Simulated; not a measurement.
**AgI: what symmetry allows forces and stress to be**

```yaml
crystal:
  lattice:
    - [4.56068, 0.00000, 0.00000]
    - [0.00000, 4.56068, 0.00000]
    - [0.00000, 0.00000, 6.67843]
  atoms:
    - { symbol: Ag, position: [0.00000, 0.00000, 0.00000] }
    - { symbol: Ag, position: [0.50000, 0.50000, 0.00000] }
    - { symbol: I, position: [0.00000, 0.50000, 0.77402] }
    - { symbol: I, position: [0.50000, 0.00000, 0.22598] }
```

Level of theory: DFT PBE, scalar-relativistic, plane waves, PAW.

Settings: cutoff 420 eV, Γ-centred mesh 6×6×4 on the computed 4-atom cell, Gaussian smearing of 0.02 eV; no spin polarisation.

This distorted cell has space group P4/nmm, with 16 operations.

Without a calculation: in which directions can each atom feel a force?

A force must be left unchanged by every operation that keeps its atom in place, so it lies in the space that those operations leave fixed. Atoms that the group maps onto each other feel forces of one size.
```json
{"atom": "Ag1", "site symmetry": "-4m2", "operations at the site": "8", "equivalent to atom": "1", "allowed force (Cartesian)": "none"}
{"atom": "Ag2", "site symmetry": "-4m2", "operations at the site": "8", "equivalent to atom": "1", "allowed force (Cartesian)": "none"}
{"atom": "I3", "site symmetry": "4mm", "operations at the site": "8", "equivalent to atom": "3", "allowed force (Cartesian)": "along (0.00, 0.00, 1.00)"}
{"atom": "I4", "site symmetry": "4mm", "operations at the site": "8", "equivalent to atom": "3", "allowed force (Cartesian)": "along (0.00, 0.00, 1.00)"}
```

That leaves 1 independent force component of 12. A relaxation in this cell that keeps the symmetry moves the atoms in these directions alone.

And the stress tensor?

It must be invariant under the point group, which leaves 2 independent components: yz, xz, xy vanish; xx = yy.

Do the computed values obey this?

Yes. Forces (eV/Å):
```
Ag1  0.000  0.000  0.000
Ag2  0.000  0.000  0.000
I3   0.000  0.000 -1.926
I4   0.000  0.000  1.926
```

Stress (GPa, compression positive, xx yy zz yz xz xy): 6.76 6.76 6.70 0.00 0.00 0.00. The program imposes the same operations on density, forces and stress, so this confirms the analysis and is no independent test of the calculation.

 The cell holds layers, and where no dispersion correction was added their binding is poorly described.

This form isn't the usual stable structure of the compound.

The PBE single point behind this (4 atoms in its input) took 8.1 s of wall time on one thread (processor not recorded). The program was a development build.
